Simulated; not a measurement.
Input file:

```yaml
crystal:
  lattice:
    - [1.7604639854, 1.0164043559, 5.7964319511]
    - [-1.7604639854, 1.0164043559, 5.7964319511]
    - [0.0, -2.0328087117, 5.7964319511]
  atoms:
    - { symbol: Zn, position: [0.0, 0.0, 0.0] }
    - { symbol: Cl, position: [0.2552869068, 0.2552869068, 0.2552869068] }
    - { symbol: Cl, position: [0.7447130932, 0.7447130932, 0.7447130932] }
basis:
  ecutwfc: 420
kpoints:
  mp_grid: { grid: [9, 9, 9] }
hamiltonian:
  xc: pbe
  dispersion: d3bj
scf:
  occupations: { method: gaussian, width: 0.02 }
output:
  forces: true
  stress: true
  eigenvalues: true
relax:
  adjacent_minimum: "off"
  f_tol: 0.01
  max_steps: 30
  cell: { stress_tol: 0.1, fix: [volume] }
```

Run as
```bash
dft run input.yaml --threads 1 --pin off --max-ram 2560MiB --backend cpu --events-out ev --progress --plain --runs-dir out
```

Method: DFT PBE+D3(BJ), scalar-relativistic, plane waves, PAW.

Abridged output:

```
Pseudopotentials: kind: paw
Pseudopotential: Zn, paw, valence charge 12, recommended cutoff 420 eV (normal)
Pseudopotential: Cl, paw, valence charge 7, recommended cutoff 420 eV (normal)
Functional definition: PBE
Crystal: 3 atoms, lattice volume = 62.231 Å³
Basis set: ecut = 420 eV, 1219 PW (Γ), FFT grids on a1−a3, a2−a3, a3, exchange–correlation on 48×48×90 points (8 copies of the dense FFT grid, shifted against one another)
Bands: 17, of which v1, the nominal top of the filled ones, is band 13 counted from 1 (12 counted from 0)
Symmetry: 12 space group operations
Space group: R-3m (ITA 166), of the structure as read, at distance tolerance 4.0e-5 Å
k-points: 85 of 729
Initial density: superposition of atomic densities (neutral atoms: chi_scale 0, normalization atom), corrected by the library's trained network
Initial wavefunctions: pseudopotential atomic-orbital guess
Functional: x = pbe(κ = 0.804, μ = 0.21951497), c = pbe(β = 0.06672455)
SCF iter   1: F=—  HF=-5481.945258 eV  |F-HF|=—  |Δ(HF+E_count)|=         —  Δρ=1.46e-3  dr2=7.05e-4  ethr=1.77e-3  ⟨swp⟩=6.2  Hψ=7956  notcnv=0
SCF iter   2: F=—  HF=-5481.945204 eV  |F-HF|=—  |Δ(HF+E_count)|=   5.41e-5  Δρ=5.08e-4  dr2=2.63e-4  ethr=2.71e-6  ⟨swp⟩=2.0  Hψ=3514  notcnv=0
SCF iter   3: F=—  HF=-5481.945103 eV  |F-HF|=—  |Δ(HF+E_count)|=   1.01e-4  Δρ=3.45e-4  dr2=3.07e-5  ethr=1.01e-6  ⟨swp⟩=2.0  Hψ=2426  notcnv=0
SCF iter   4: F=—  HF=-5481.945124 eV  |F-HF|=—  |Δ(HF+E_count)|=   2.10e-5  Δρ=1.02e-4  dr2=3.66e-6  ethr=1.18e-7  ⟨swp⟩=2.9  Hψ=2726  notcnv=0
SCF iter   5: F=—  HF=-5481.945125 eV  |F-HF|=—  |Δ(HF+E_count)|=   1.23e-6  Δρ=1.76e-5  dr2=2.51e-7  ethr=1.41e-8  ⟨swp⟩=2.0  Hψ=2379  notcnv=0
SCF iter   6: F=-5481.945125 eV  HF=-5481.945125 eV  |F-HF|=1.18e-8  |Δ(HF+E_count)|=   3.59e-8  Δρ=6.11e-6  dr2=2.40e-8  ethr=3.85e-10  ⟨swp⟩=5.0  Hψ=6033  notcnv=0
SCF 1 converged in 6 iterations: F = -5481.945125 eV  dr2 = 2.40e-8
relax step   1: F+E_penalty+E_count = -5481.94512544 eV  Δ(F+E_penalty+E_count) = +0.000e0 eV  max|allowed force component| = 2.135e-1 eV/Å  Δτ_max = 0.0000 Å  P = +1.834 GPa  Ω = 62.231 Å³  fix = [volume]  reactions: volume +1.834 GPa (6 SCF iters, dr2 threshold 1.00e-7 eV, accepted)
Initial density: handed on by an earlier stage of this run
Initial wavefunctions: those handed on with the density
SCF iter   1: F=—  HF=-5481.951582 eV  |F-HF|=—  |Δ(HF+E_count)|=         —  Δρ=1.18e-3  dr2=7.46e-4  ethr=3.27e-6  ⟨swp⟩=2.4  Hψ=9149  notcnv=0
SCF iter   2: F=—  HF=-5481.951437 eV  |F-HF|=—  |Δ(HF+E_count)|=   1.45e-4  Δρ=5.18e-4  dr2=1.70e-4  ethr=2.87e-6  ⟨swp⟩=2.0  Hψ=1982  notcnv=0
SCF iter   3: F=—  HF=-5481.951402 eV  |F-HF|=—  |Δ(HF+E_count)|=   3.52e-5  Δρ=3.18e-4  dr2=3.65e-5  ethr=6.53e-7  ⟨swp⟩=2.0  Hψ=2331  notcnv=0
SCF iter   4: F=—  HF=-5481.951400 eV  |F-HF|=—  |Δ(HF+E_count)|=   1.57e-6  Δρ=1.32e-4  dr2=7.61e-6  ethr=1.40e-7  ⟨swp⟩=2.0  Hψ=2373  notcnv=0
SCF iter   5: F=—  HF=-5481.951398 eV  |F-HF|=—  |Δ(HF+E_count)|=   1.66e-6  Δρ=3.85e-5  dr2=4.18e-7  ethr=2.93e-8  ⟨swp⟩=2.0  Hψ=2380  notcnv=0
SCF iter   6: F=-5481.951399 eV  HF=-5481.951399 eV  |F-HF|=2.05e-9  |Δ(HF+E_count)|=   1.42e-7  Δρ=7.47e-6  dr2=1.53e-8  ethr=1.15e-9  ⟨swp⟩=5.0  Hψ=6735  notcnv=0
SCF 2 converged in 6 iterations: F = -5481.951399 eV  dr2 = 1.53e-8
relax step   2: F+E_penalty+E_count = -5481.95139851 eV  Δ(F+E_penalty+E_count) = -6.273e-3 eV  max|allowed force component| = 6.343e-3 eV/Å  Δτ_max = 0.0259 Å  P = +0.860 GPa  Ω = 62.231 Å³  energy of the carried Pulay correction = +6.727e-18 eV  fix = [volume]  reactions: volume +0.860 GPa (6 SCF iters, dr2 threshold 3.00e-7 eV, accepted)
SCF iter   1: F=—  HF=-5481.951830 eV  |F-HF|=—  |Δ(HF+E_count)|=         —  Δρ=2.70e-4  dr2=1.74e-5  ethr=1.71e-7  ⟨swp⟩=3.0  Hψ=9808  notcnv=0
SCF iter   2: F=—  HF=-5481.951824 eV  |F-HF|=—  |Δ(HF+E_count)|=   5.59e-6  Δρ=1.38e-4  dr2=4.48e-6  ethr=6.70e-8  ⟨swp⟩=2.2  Hψ=1952  notcnv=0
SCF iter   3: F=—  HF=-5481.951826 eV  |F-HF|=—  |Δ(HF+E_count)|=   1.10e-6  Δρ=5.86e-5  dr2=1.45e-6  ethr=1.72e-8  ⟨swp⟩=2.0  Hψ=2353  notcnv=0
SCF iter   4: F=-5481.951826 eV  HF=-5481.951826 eV  |F-HF|=2.47e-8  |Δ(HF+E_count)|=   7.65e-8  Δρ=9.95e-6  dr2=3.41e-8  ethr=6.16e-10  ⟨swp⟩=3.0  Hψ=6346  notcnv=0
SCF 3 converged in 4 iterations: F = -5481.951826 eV  dr2 = 3.41e-8
relax step   3: F+E_penalty+E_count = -5481.95182561 eV  Δ(F+E_penalty+E_count) = -4.271e-4 eV  max|allowed force component| = 3.899e-3 eV/Å  Δτ_max = 0.0033 Å  P = +0.718 GPa  Ω = 62.231 Å³  energy of the carried Pulay correction = +2.018e-17 eV  fix = [volume]  reactions: volume +0.718 GPa (4 SCF iters, dr2 threshold 1.60e-7 eV, accepted)
Initial wavefunctions: pseudopotential atomic-orbital guess (no wavefunctions were taken with the density)
SCF iter   1: F=—  HF=-5481.951791 eV  |F-HF|=—  |Δ(HF+E_count)|=         —  Δρ=5.75e-5  dr2=9.38e-8  ethr=2.59e-7  ⟨swp⟩=3.0  Hψ=11819  notcnv=0
SCF iter   2: F=—  HF=-5481.951826 eV  |F-HF|=—  |Δ(HF+E_count)|=   3.51e-5  Δρ=2.86e-5  dr2=2.12e-8  ethr=3.61e-10  ⟨swp⟩=2.0  Hψ=2487  notcnv=0
SCF iter   3: F=—  HF=-5481.951838 eV  |F-HF|=—  |Δ(HF+E_count)|=   1.12e-5  Δρ=1.34e-5  dr2=7.26e-9  ethr=8.14e-11  ⟨swp⟩=2.0  Hψ=2381  notcnv=0
SCF iter   4: F=—  HF=-5481.951841 eV  |F-HF|=—  |Δ(HF+E_count)|=   2.97e-6  Δρ=1.41e-6  dr2=5.29e-10  ethr=2.79e-11  ⟨swp⟩=2.0  Hψ=2435  notcnv=0
SCF iter   5: F=-5481.951841 eV  HF=-5481.951841 eV  |F-HF|=4.24e-9  |Δ(HF+E_count)|=   2.55e-8  Δρ=5.45e-7  dr2=2.04e-11  ethr=1.00e-12  ⟨swp⟩=4.6  Hψ=5149  notcnv=0
SCF 4 converged in 5 iterations: F = -5481.951841 eV  dr2 = 2.04e-11
SCF converged after 5 iterations
Free energy (F): -5481.951841 eV
Harris-Foulkes:  -5481.951841 eV  (|F-HF|=4.24e-9)
Internal energy: -5481.951841 eV  (E = F + TS)
E sigma→0 (E₀):  -5481.951841 eV
Fermi energy:    5.557400 eV
--- Per-component energies (eV) ---
  E_band       = -33.509673
  E_kinetic    = 453.502283
  E_local      = -2672.739365  (includes V_loc(G=0)·N_el)
  E_nonlocal   = 676.588352
  E_hartree    = 1101.576582
  E_xc         = -350.232004
  E_vxc        = -294.594445  (∫ρ·V_xc dr)
  E_paw        = -3151.591361  (= ΣΔE_a)
  E_vpaw       = -399.419438  (= ΣTr[D̂ρ^β])
  E_aug_tail   = -0.000196  (compensation charges beyond the density's cutoff)
  E_ewald      = -1538.328489
  E_disp       = -0.727643  (pairwise vdW)
  E_smearing   =  0.000000  (= −TS)
--- Forces (eV/Å), atoms counted from 1 ---
  atom   1  Zn     0.00000000     0.00000000     0.00000000
  atom   2  Cl     0.00000000     0.00000000     0.00391627
  atom   3  Cl     0.00000000     0.00000000    -0.00391627
--- Stress (GPa, compression-positive) ---
        0.755211       0.000000       0.000000
        0.000000       0.755211       0.000000
        0.000000       0.000000       0.640934
  P = ⅓ Tr σ = 0.7171 GPa (7.171 kbar)
--- Band table (eV; the first three rows and the last of 85) ---
  k-point 0: bands = ["-10.9929", "-9.9570", "-1.7598", "-1.6596", "-1.6596", "-1.2096", "-1.2096", "-0.0761", "2.9792", "2.9792", "3.2313", "3.3281", "3.3281", "7.6786", "9.9522", "12.5497", "12.5497"]
  k-point 1: bands = ["-10.9059", "-9.9316", "-1.6952", "-1.6424", "-1.6388", "-1.2276", "-1.2154", "-0.0634", "2.4270", "2.8205", "2.9402", "3.2480", "3.3162", "8.1708", "10.4662", "11.9702", "12.7986"]
  k-point 2: bands = ["-10.6677", "-9.8722", "-1.6473", "-1.5964", "-1.4782", "-1.2950", "-1.2135", "-0.0533", "1.4691", "2.1373", "2.4648", "3.1654", "3.2577", "8.8248", "10.9692", "12.1449", "13.3185"]
  k-point 84: bands = ["-10.7410", "-10.1514", "-1.6680", "-1.6339", "-1.5149", "-1.2282", "-1.2154", "0.4403", "1.9651", "2.5212", "2.7074", "3.1218", "3.4257", "8.9505", "10.6301", "12.5216", "12.9673"]
--- Relaxed structure (3 steps of the walk, 3 accepted, 1 SCFs on fresh bases) ---
  F+E_penalty+E_count = -5481.95184071 eV   max|allowed force component| = 3.916e-3 eV/Å   (the final SCF, on the basis selected at the relaxed cell)
  cell:  # Å, volume = 62.2308 Å³
    - [1.76893263, 1.02129373, 5.74106471]
    - [-1.76893263, 1.02129373, 5.74106471]
    - [0.0, -2.04258746, 5.74106471]
  atoms:
    - { symbol: Zn, position: [0.0, 0.0, 0.0] }
    - { symbol: Cl, position: [0.25360849, 0.25360849, 0.25360849] }
    - { symbol: Cl, position: [0.74639150, 0.74639150, 0.74639150] }
```

The relaxation met its thresholds.

Time: 25 s on 1 thread of Arm Neoverse V1 (shared host), peak memory 0.38 GiB.